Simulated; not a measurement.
# InRh under strains and displacements

The calculation used DFT PBE, scalar-relativistic, plane waves, PAW.

Plane waves to 420 eV, a k mesh through Γ of 12×12×12 on the computed 2-atom cell and Gaussian smearing (0.10 eV); no spin polarisation.

Reference cell:

```yaml
crystal:
  lattice:
    - [3.19600, 0.00000, 0.00000]
    - [0.00000, 3.19600, 0.00000]
    - [0.00000, 0.00000, 3.19600]
  atoms:
    - { symbol: In, position: [0.50000, 0.50000, 0.50000] }
    - { symbol: Rh, position: [0.00000, 0.00000, 0.00000] }
```

Each variant moves atoms of this cell by the vectors given, if any (Å), and then applies a symmetric strain (tensor components, Cartesian axes). The reference cell isn't relaxed at this level. Energies are per atom at zero smearing, counted from the lowest variant. Pressure is positive in compression.

1. strain (xx yy zz yz xz xy, %) 1.62 2.66 1.62 1.00 -0.41 1.00; moves: In1 (-0.123, 0.179, -0.123); Rh2 (0.123, -0.179, 0.123)
2. strain (xx yy zz yz xz xy, %) 0.72 0.72 -0.78 -0.77 -0.77 0.09; moves: In1 (-0.177, 0.177, 0.000); Rh2 (0.177, -0.177, 0.000)
3. strain (xx yy zz yz xz xy, %) 4.35 2.85 4.35 0.00 0.00 0.00; moves: In1 (0.000, -0.150, 0.000); Rh2 (0.000, 0.150, 0.000)
4. no strain; moves: In1 (0.114, -0.189, -0.043)
5. no strain; moves: In1 (0.008, 0.018, -0.088)

Question: Order the variants by energy, lowest first.

Answer: 5 (0.0 meV/atom), 4 (73.8 meV/atom), 3 (97.1 meV/atom), 1 (501.9 meV/atom), 2 (507.5 meV/atom).

Question: Order them by pressure, highest first.

Answer: 2 (24.63 GPa), 1 (15.88 GPa), 4 (9.95 GPa), 5 (6.93 GPa), 3 (-5.18 GPa).

Run times: 5 timed runs behind this (PBE single point; inputs of 2 atoms) took 5.6 to 19 s of wall time each (median 14 s), on one thread (processor not recorded). Launch command: `dft run input.yaml --threads 1 --pin off --max-ram 1331MiB --backend cpu --events-out ev --progress --plain --runs-dir out`. The program was a development build.
